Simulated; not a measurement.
**Computed properties of K₂PdC₂ (P-3m1)**

All numbers come from a PAW code. Calculated for a static, non-magnetic cell.

The cell is K₂PdC₂ (P-3m1) from a database of computed structures; cell and atoms were relaxed with r2SCAN. Space group P-3m1 (No. 164), trigonal; conventional cell a = 5.110 Å, c = 5.267 Å, 23.82 Å³ an atom. K has 6 C at 3.00–3.44 Å; Pd has 2 C at 2.00 Å; C has 1 C at 1.26 Å and 1 Pd at 2.00 Å and 6 K at 3.00–3.44 Å.

Band edges at fixed r2SCAN geometry:
```json
{"level": "LDA", "k mesh": "6×6×6", "gap (eV)": "1.37", "kind": "indirect", "edges": "A → L", "least direct gap (eV)": "1.40", "rough cost": "7 core-seconds"}
{"level": "PBE", "k mesh": "6×6×6", "gap (eV)": "1.44", "kind": "indirect", "edges": "A → L", "least direct gap (eV)": "1.47", "rough cost": "11 core-seconds"}
{"level": "PBE+SOC", "k mesh": "6×6×6", "gap (eV)": "1.36", "kind": "indirect", "edges": "A → L", "least direct gap (eV)": "1.39", "rough cost": "60 core-seconds"}
{"level": "r2SCAN", "k mesh": "6×6×6", "gap (eV)": "1.59", "kind": "indirect", "edges": "A → L", "least direct gap (eV)": "1.61", "rough cost": "17 core-seconds"}
{"level": "r2SCANh", "k mesh": "6×6×4", "gap (eV)": "2.16", "kind": "indirect", "edges": "A → L", "least direct gap (eV)": "2.19", "rough cost": "7 core-minutes"}
{"level": "HSE06", "k mesh": "6×6×4", "gap (eV)": "2.29", "kind": "indirect", "edges": "A → L", "least direct gap (eV)": "2.32", "rough cost": "5 core-minutes"}
{"level": "PBE0", "k mesh": "6×6×4", "gap (eV)": "2.97", "kind": "indirect", "edges": "A → L", "least direct gap (eV)": "2.99", "rough cost": "5 core-minutes"}
```
PBE: smearing of 0.02 eV; the others have fixed occupations.
Wave cutoffs: 420 eV, 500 eV (r2SCAN, r2SCANh).
Costs come from shared machines and give only the order; PBE's includes the band path. The runs had 4 threads of Arm Neoverse V2, with other jobs on the host.

With HSE06 the valence top lies at A and the conduction bottom at L, 2.29 eV higher; the smallest vertical gap, at L, is 2.32 eV. Spin-orbit coupling changes the PBE gap by -0.084 eV, to 1.36 eV.

r2SCAN covers 17 % of the step from PBE to HSE06, while HSE06 needs about 19 times r2SCAN's rough cost (on a coarser mesh). Spin-orbit coupling moves PBE's least or direct gap by up to 0.084 eV, so it is at the margin where a tenth of an eV counts. Direct and least gap lie within 0.04 eV at some levels, so the kind of gap isn't settled.

On the PBEsol cell (a = 5.080 Å, c = 5.235 Å), with PBEsol: The zone-centre optical frequencies run from 54 to 1846 cm⁻¹, none imaginary (the rest of the zone wasn't tested). The long-range field leaves the highest mode where it is. The program warns that the force constants, and all that is formed from them, aren't settled on this k mesh. ε∞: 3.61 along x and y, 9.21 along z. With the ions relaxed, ε⁰ is 6.2 along x and y, 20.6 along z. Born charges, averaged over directions: K +1.11, Pd -1.56, C -0.33 e.

Only the levels marked +SOC include spin-orbit coupling.
